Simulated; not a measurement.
input.yaml

```yaml
crystal:
  lattice:
    - [-3.5739980323, 4.0213124018, 2.9266161165]
    - [3.5739980323, -4.0213124018, 2.9266161165]
    - [3.5739980323, 4.0213124018, -2.9266161165]
  atoms:
    - { symbol: Pb, position: [0.1500346583, 0.1572787321, 0.3073133905] }
    - { symbol: Pb, position: [0.6500346583, 0.3427212679, -0.0072440738] }
    - { symbol: Pb, position: [0.3499653417, 0.6572787321, 1.0072440738] }
    - { symbol: Pb, position: [0.8499653417, 0.8427212679, 0.6926866095] }
    - { symbol: Au, position: [0.75, 0.25, 0.5] }
    - { symbol: Au, position: [0.25, 0.75, 0.5] }
basis:
  ecutwfc: 420
kpoints:
  mp_grid: { grid: [8, 8, 8] }
hamiltonian:
  xc: pbe
scf:
  occupations: { method: gaussian, width: 0.1 }
output:
  forces: true
  stress: true
  eigenvalues: true
  populations: true
```

It can be run as
```bash
dft run input.yaml --threads 1 --pin off --backend cpu --events-out ev --progress --plain --runs-dir out  # memory cap (--max-ram) not shown
```

Theory: DFT PBE, scalar-relativistic, plane waves, PAW.

Part of what the program printed, abridged (final results; tables in files aren't shown):

```
SCF 1 converged in 7 iterations: F = -73924.685516 eV  dr2 = 1.22e-8
SCF converged after 7 iterations
Free energy (F): -73924.685516 eV
Harris-Foulkes:  -73924.685516 eV  (|F-HF|=1.89e-10)
Internal energy: -73924.674965 eV  (E = F + TS)
E sigma→0 (E₀):  -73924.680241 eV
Entropy (-TS):   -0.010551 eV (-1.759 meV/atom)
Fermi energy:    11.697351 eV
--- Per-component energies (eV) ---
  E_band       = -847.721716
  E_kinetic    = 2360.157831
  E_local      = -9463.112916  (includes V_loc(G=0)·N_el)
  E_nonlocal   = 1545.169045
  E_hartree    = 3924.604761
  E_xc         = -1337.100265
  E_vxc        = -1077.493455  (∫ρ·V_xc dr)
  E_paw        = -61034.978656  (= ΣΔE_a)
  E_vpaw       = -2061.654644  (= ΣTr[D̂ρ^β])
  E_aug_tail   = 0.002967  (compensation charges beyond the density's cutoff)
  E_ewald      = -9919.417734
  E_smearing   = -0.010551  (= −TS)
--- Forces (eV/Å), atoms counted from 1 ---
  atom   1  Pb     0.12685531     0.28528199     0.00000000
  atom   2  Pb    -0.12685531     0.28528199     0.00000000
  atom   3  Pb     0.12685531    -0.28528199     0.00000000
  atom   4  Pb    -0.12685531    -0.28528199     0.00000000
  atom   5  Au     0.00000000     0.00000000     0.00000000
  atom   6  Au     0.00000000     0.00000000     0.00000000
--- Stress (GPa, compression-positive) ---
       -0.459219       0.000000       0.000000
        0.000000      -2.648745       0.000000
        0.000000       0.000000      -2.461022
  P = ⅓ Tr σ = -1.8563 GPa (-18.563 kbar)
--- Band table (eV; the first three rows and the last of 95) ---
  k-point 0: bands = ["-93.6945", "-93.6913", "-45.1849", "-45.1531", "-45.1448", "-45.1036", "-45.0955", "-45.0883", "-5.2991", "-5.2876", "-5.2869", "-5.2705", "-5.2569", "-5.2457", "-5.2339", "-5.2301", "-5.2207", "-5.1998", "-5.1664", "-5.1552", "-5.1452", "-5.1321", "-5.1299", "-5.1263", "-5.1121", "-5.1104", "-5.0994", "-5.0963", "0.7728", "3.6954", "4.3724", "4.5361", "6.1484", "7.2589", "7.3275", "7.3947", "7.6214", "7.7941", "7.9298", "8.3889", "8.5290", "8.6318", "8.7086", "10.3235", "10.4290", "10.4439", "10.6994", "10.7895", "10.8255", "11.4636", "12.7140", "12.9520", "14.7771", "15.4336", "16.1587", "17.9629", "18.8960"]
  k-point 1: bands = ["-93.6945", "-93.6913", "-45.1849", "-45.1531", "-45.1448", "-45.1036", "-45.0955", "-45.0883", "-5.3116", "-5.2902", "-5.2843", "-5.2709", "-5.2632", "-5.2509", "-5.2330", "-5.2158", "-5.2102", "-5.2025", "-5.1697", "-5.1582", "-5.1481", "-5.1334", "-5.1269", "-5.1245", "-5.1138", "-5.1069", "-5.0963", "-5.0929", "0.8543", "3.6289", "4.2845", "4.5049", "6.1302", "7.0985", "7.2477", "7.5408", "7.6419", "7.8067", "7.8917", "8.2938", "8.5339", "8.6300", "8.8205", "9.9757", "10.1644", "10.4411", "10.7236", "11.2193", "11.2829", "11.9234", "12.5331", "13.1712", "14.5693", "15.2656", "16.9559", "17.7237", "18.2816"]
  k-point 2: bands = ["-93.6945", "-93.6913", "-45.1849", "-45.1531", "-45.1448", "-45.1036", "-45.0955", "-45.0883", "-5.3302", "-5.3002", "-5.2903", "-5.2723", "-5.2587", "-5.2502", "-5.2351", "-5.2093", "-5.1950", "-5.1935", "-5.1786", "-5.1629", "-5.1489", "-5.1389", "-5.1301", "-5.1194", "-5.1164", "-5.0969", "-5.0901", "-5.0840", "1.0940", "3.3357", "4.0720", "4.5210", "6.1174", "6.9602", "7.1437", "7.6751", "7.6798", "7.7777", "7.7870", "8.1776", "8.5334", "8.6251", "9.0143", "9.6948", "9.7077", "10.3966", "10.9737", "11.5125", "12.1285", "12.6667", "12.8579", "13.8505", "13.9379", "15.7812", "16.9979", "17.0228", "17.8566"]
  k-point 94: bands = ["-93.6945", "-93.6913", "-45.1849", "-45.1531", "-45.1448", "-45.1037", "-45.0955", "-45.0883", "-5.3554", "-5.3478", "-5.3309", "-5.2471", "-5.2387", "-5.2281", "-5.2255", "-5.2149", "-5.2123", "-5.1946", "-5.1889", "-5.1686", "-5.1630", "-5.1555", "-5.1307", "-5.0974", "-5.0809", "-5.0741", "-5.0688", "-5.0679", "2.6325", "2.8122", "3.3018", "4.0046", "5.4242", "6.7439", "6.8677", "6.8685", "7.0479", "7.5625", "7.6786", "7.9633", "8.0432", "8.5182", "8.6033", "10.1823", "11.0269", "12.5780", "12.6266", "13.1108", "13.7018", "13.8180", "14.0023", "14.5775", "14.6823", "15.0858", "15.4031", "16.7953", "17.2224"]
--- Löwdin populations: 6 sites ---
  site symbol q [e]
     0     Pb     14.0889
     1     Pb     14.0889
     2     Pb     14.0889
     3     Pb     14.0889
     4     Au     18.6601
     5     Au     18.6601
  spilling = 0.003448 (of n_electrons = 94.000000)
```

The calculation finished and met its thresholds.

Spin–orbit coupling is left out, which can shift energies with elements as heavy as these.

Cost: the PBE single point behind this (6 atoms in its input) took 56 s (wall time) on one thread (processor not recorded). The program was a development build.
